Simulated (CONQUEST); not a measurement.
SnTe under changes of volume

One of the cells (31.281 Å³/atom); the others are scaled copies at fixed shape and fractional positions:

```
Te Sn
1.0
     4.45597    0.00000    0.00000
     0.00000    4.45597    0.00000
     0.00000    0.00000    6.30170
Te Sn
2 2
Direct
  0.00000 0.00000 0.50000
  0.50000 0.50000 0.00000
  0.00000 0.00000 0.00000
  0.50000 0.50000 0.50000
```

* Program: CONQUEST 1.3
* Functional: PBEsol
* Potentials or basis: PseudoDojo NC PBEsol, DZP, grid of 48 × 48 × 60 points
* k mesh: 6 × 6 × 4
* Occupations: fermi-dirac, width 0.05 eV
* Spin: no spin polarisation

```csv
volume (Å³/atom),energy over the lowest point (meV/atom),pressure (GPa)
29.404,19.04,3.5
30.030,7.79,2.2
30.656,?,?
31.281,0.00,0.2
31.907,1.32,-0.8
32.532,5.82,-1.5
33.158,13.55,-2.4
```

**Question.** What does the run at 30.656 Å³/atom give?

**Answer.** Energy over the lowest point 1.91 meV/atom; pressure 0.9 GPa.

Worked out: A Birch-Murnaghan fit of order 3 (a polynomial in V^(-2/3)) to the other rows has its minimum at 31.31 Å³/atom with B0 = V·E''(V) = 46 GPa and B' = 6.1. It gives 1.79 meV/atom at 30.656 Å³/atom, against the run's 1.91, and -dE/dV = 1.0 GPa, against 0.9.

Energies are extrapolated to zero smearing.

Caveats: the basis of atomic orbitals isn't converged, which shifts pressures, moduli and gaps; the run breaks the cell's symmetry a little (some runs).

Timing: 7 timed runs behind this (PBEsol equation of state) needed 34 to 38 s of wall time each (median 36 s), on one thread of Intel Xeon 6975P-C (Granite Rapids). Launch command: `Conquest`. The hosts were shared, so the times are rough.
